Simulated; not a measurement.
Starting structure of a cell relaxation (symmetry kept):

```yaml
crystal:
  lattice:
    - [3.96632, 0.00051, -0.00134]
    - [1.98200, 3.43612, -0.00278]
    - [0.01309, 0.02221, 9.38461]
  atoms:
    - { symbol: In, position: [0.33329, 0.33407, 0.80214] }
    - { symbol: In, position: [0.66671, 0.66593, 0.19786] }
    - { symbol: Se, position: [0.00000, 0.00000, 0.00000] }
    - { symbol: Se, position: [0.33334, 0.33179, 0.34158] }
    - { symbol: Se, position: [0.66666, 0.66821, 0.65842] }
```

Level of theory: DFT PBE, scalar-relativistic, plane waves, PAW.

Plane waves to 420 eV, a k mesh through Γ of 10×10×4 on the computed 5-atom cell and Gaussian smearing (0.10 eV); no spin polarisation.

**Question.** What does it relax to?

**Answer.** The volume increases by 3.91 Å³/atom to 29.49 Å³/atom, and the energy falls by 16.8 meV/atom. Final structure:
```
In Se
1.0
     4.01112    0.00095   -0.00298
     2.00476    3.47418   -0.00597
     0.00974    0.01673   10.58191
In Se
2 3
Direct
  0.33334 0.33351 0.82189
  0.66666 0.66649 0.17811
  0.00000 0.00000 0.00000
  0.33332 0.33304 0.30504
  0.66668 0.66696 0.69496
```

The cell holds layers, and where no dispersion correction was added their binding is poorly described.

Cost: 1 run of about 4.3 core-minutes, on AMD EPYC 9R45 (Zen 5) (shared hosts).